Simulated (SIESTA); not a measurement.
Crystal: PrP.

```
CELL_PARAMETERS angstrom
0.00000 2.94000 2.94000
2.94000 0.00000 2.94000
2.94000 2.94000 0.00000
ATOMIC_POSITIONS crystal
Pr 0.50000 0.50000 0.50000
P 0.00000 0.00000 0.00000
```

```yaml
Program: SIESTA 5.4.2
Task: single point
Functional: PBE
Potentials_or_basis: PseudoDojo 0.4 standard NC with 3+ lanthanide files (PBE files)
Basis: DZP (energy shift 0.002 Ry; radii capped at 9.5 bohr)
Grid_cutoff: 800 Ry
Energy_shift: 0.002 Ry
k_mesh: 8 × 8 × 8
Occupations: fermi-dirac, width 0.05 eV
Spin: collinear spin, ferromagnetic start
Starting_moments: "[2.0, 0.0] μB"
```

On this cell: pressure 3.0 GPa; largest force zero by symmetry; net moment 0.00 μB per cell; band gap on the k mesh none (metal or under the smearing width).

The same run follows on a disturbed copy (atoms moved at random, drawn with an rms of 0.05 Å):

```
Pr P
1.0
     0.00000    2.94000    2.94000
     2.94000    0.00000    2.94000
     2.94000    2.94000    0.00000
Pr P
1 1
Direct
  0.50528 0.49349 0.49360
  0.99762 0.00765 0.97938
```

Problem. What changes?

Solution. The energy (extrapolated to zero smearing) moves by +5.4 meV/atom; pressure 3.1 GPa; largest force 0.314 eV/Å; net moment 0.00 μB per cell; band gap on the k mesh none (metal or under the smearing width).

Forces on the atoms (eV/Å):
```
Pr  -0.001 -0.301  0.089
P    0.001  0.301 -0.089
```

Stress tensor (GPa, compression positive):
```
2.97 0.00 0.00
0.00 3.39 0.05
0.00 0.05 3.00
```

Caveats: the magnetic or orbital state may not be the lowest; spin-orbit coupling is left out, which moves the levels of the heavy elements; the 4f electrons are frozen in the core as for a trivalent ion, so they carry no moment and show no levels; the basis of atomic orbitals isn't converged, which shifts pressures, moduli and gaps.

Two timed runs behind this (PBE single point; inputs of 2 atoms) needed 1.9 min of wall time each, on one thread of AMD EPYC 9R14 (Zen 4). Launch command of the longer: `siesta < PrP.fdf > PrP.out 2>&1`. The hosts were shared, so the times are rough.
